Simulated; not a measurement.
Notes on LiBH$_{4}$

```xyz
12
Lattice="-6.5386 0.0000 0.0000 0.0000 -2.6902 2.6826 0.0000 2.6902 2.6826" Properties=species:S:1:pos:R:3 pbc="T T T"
H    -4.9040    1.5035    2.5509
H    -1.6347   -1.5035    2.5509
Li    0.0000    0.0000    0.0000
Li   -3.2693    0.0000    0.0000
B    -4.9040    1.2616    1.3439
B    -1.6347   -1.2616    1.3439
H    -5.9094   -0.9426    3.4736
H    -0.6293    0.9426    3.4736
H    -3.8986   -0.9426    3.4736
H    -2.6400    0.9426    3.4736
H    -4.9040    0.0295    1.3165
H    -1.6347   -0.0295    1.3165
```

Level: PBE, no spin polarisation; 420 eV; 4×7×7 Γ-centred mesh; fermi-dirac occupations (width 0.1 eV); the program, fixed geometry.

Stress: The pressure is -0.1 GPa (compression positive), so with the atoms held at these fractions the cell is close to zero pressure. The principal stresses -2.5, 1.0, 1.2 GPa differ, so its shape would change too.
Formation energy: -0.31 eV an atom against the elements' usual phases (free molecules for gases, crystals otherwise, with no correction for O₂ or N₂), so it is bound against them; other compounds may still compete. Relaxing would lower it.
Electronic structure: The gap is 4.90 eV, indirect (the least direct gap found is 6.16 eV). A semilocal functional usually gives too small a gap.
Forces: The largest is on H11 (and as large on other atoms): 0.40 eV/Å, components (0.00, 0.40, -0.03). It makes 5° with the line to a nearest neighbour, B5 at 1.23 Å, pointing towards it.

Origin: a database entry at a rescaled volume.

Cost: the run behind this (12 atoms in its input) took 17 s (wall time) on one thread (processor not recorded). The program was a development build.
